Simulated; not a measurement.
CdPd, DFT, PBEsol, all-electron PAW with datasets made for the crystal, scalar-relativistic, run on 1 thread of Arm Neoverse V1 on a shared host.

The cell is COD entry 1524979, as deposited and not checked against the literature; nothing was relaxed. The listed cell was then made from it by scaling, straining or moving an atom.

Command: `dft run input.yaml --threads 1 --pin off --max-ram 3072MiB --backend cpu --events-out ev --progress --plain --runs-dir out`

```yaml
crystal:
  lattice:
    - [3.0276, -0.030276, -0.030276]
    - [-0.030276, 3.0276, -0.030276]
    - [-0.03631, -0.03631, 3.631]
  atoms:
    - { symbol: Cd, position: [0.0, 0.0, 0.0] }
    - { symbol: Pd, position: [0.5, 0.5, 0.5] }
kpoints:
  mp_grid: { grid: [11, 11, 9] }
scf:
  occupations: { method: fermi_dirac, width: 0.05 }
hamiltonian:
  xc: pbesol
  pseudopotentials: { kind: all_electron, datasets: crystal }
output:
  forces: true
  stress: true
  eigenvalues: true
  efg: { contact_densities: true }
```

(1) How large is the problem that the program sets up?

(2) Estimate the wall time and the peak memory.

(3) And the same cell and mesh by PAW (frozen-core files), asked for forces, stress, eigenvalues, efg, on the same hardware?

## Answers

(1) 300 irreducible k-points, 309 plane waves at Γ, 15 bands.

(2) 34 s of wall time for 9 SCF iterations, with a peak of 0.84 GiB. Times on shared machines scatter by tens of per cent.

(3) 13 s, peak memory 0.48 GiB.
